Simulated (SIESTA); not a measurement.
Crystal: NiS (Millerite).

```
Ni S
1.0
     4.80950    2.77677    1.04997
    -4.80950    2.77677    1.04997
     0.00000   -5.55353    1.04997
Ni S
3 3
Direct
  0.26362 0.00019 0.00019
  0.00019 0.00019 0.26362
  0.00019 0.26362 0.00019
  0.39160 0.72880 0.72880
  0.72880 0.72880 0.39160
  0.72880 0.39160 0.72880
```

- Program: SIESTA 5.4.2
- Task: relaxation of cell and atoms
- Functional: LDA
- Potentials or basis: PseudoDojo 0.4 standard (LDA files)
- Basis: DZP (energy shift 0.002 Ry)
- Grid cutoff: 800 Ry
- Energy shift: 0.002 Ry
- k mesh: 6 × 6 × 6
- Occupations: fermi-dirac, width 0.05 eV
- Spin: collinear spin, ferromagnetic start
- Starting moments: [1.0, 1.0, 1.0, 0.0, 0.0, 0.0] μB

At the start: pressure -10.6 GPa; volume 14.02 Å³/atom.

Problem. Where does the relaxation end?

Solution. Over 14 steps the energy falls by 38.4 meV/atom and the volume is 12.97 Å³/atom (-7.5 %); space group R3m (No. 160, to 0.05 Å); moment 0.00 μB per cell.

Step by step:
| step | energy change (eV) | largest force (eV/Å) | pressure (GPa) | volume (Å³) |
| --- | --- | --- | --- | --- |
| 1 | 0.0000 | 0.1046 | -10.58 | 84.13 |
| 2 | -0.0714 | 0.0485 | -8.79 | 82.98 |
| 3 | -0.1985 | 0.2448 | -2.88 | 79.63 |
| 4 | -0.2190 | 0.2104 | -1.03 | 78.38 |
| 5 | -0.2218 | 0.1897 | -0.34 | 78.11 |
| 6 | -0.2066 | 0.1725 | -3.03 | 79.55 |
| 7 | -0.1914 | 0.2309 | 5.48 | 75.59 |
| 8 | -0.1688 | 0.0375 | -5.76 | 80.94 |
| 9 | -0.2044 | 0.0378 | -3.77 | 79.79 |
| 10 | -0.1836 | 0.0429 | -4.96 | 80.51 |
| 11 | -0.2204 | 0.0355 | 2.50 | 76.62 |
| 12 | -0.2298 | 0.0164 | -0.32 | 77.97 |
| 13 | -0.2301 | 0.0043 | -0.09 | 77.86 |
| 14 | -0.2301 | 0.0007 | -0.02 | 77.82 |

Final structure:
```yaml
crystal:
  lattice:
    - [4.66966, 2.69603, 1.03017]
    - [-4.66966, 2.69603, 1.03017]
    - [0.00000, -5.39206, 1.03017]
  atoms:
    - { symbol: Ni, position: [0.26835, 0.00419, 0.00419] }
    - { symbol: Ni, position: [0.00419, 0.00419, 0.26835] }
    - { symbol: Ni, position: [0.00419, 0.26835, 0.00419] }
    - { symbol: S, position: [0.38651, 0.72497, 0.72497] }
    - { symbol: S, position: [0.72497, 0.72497, 0.38651] }
    - { symbol: S, position: [0.72497, 0.38651, 0.72497] }
```

Caveat: semicore shells carry a single zeta, which can move pressures by several GPa and volumes by a few percent; the basis of atomic orbitals isn't converged, which shifts pressures, moduli and gaps.

The LDA cell relaxation behind this (6 atoms in its input) took 45 min on one thread of Arm Neoverse V1. Launch command: `siesta < NiS.fdf > NiS.out 2>&1`. The host was shared, so the time is rough.
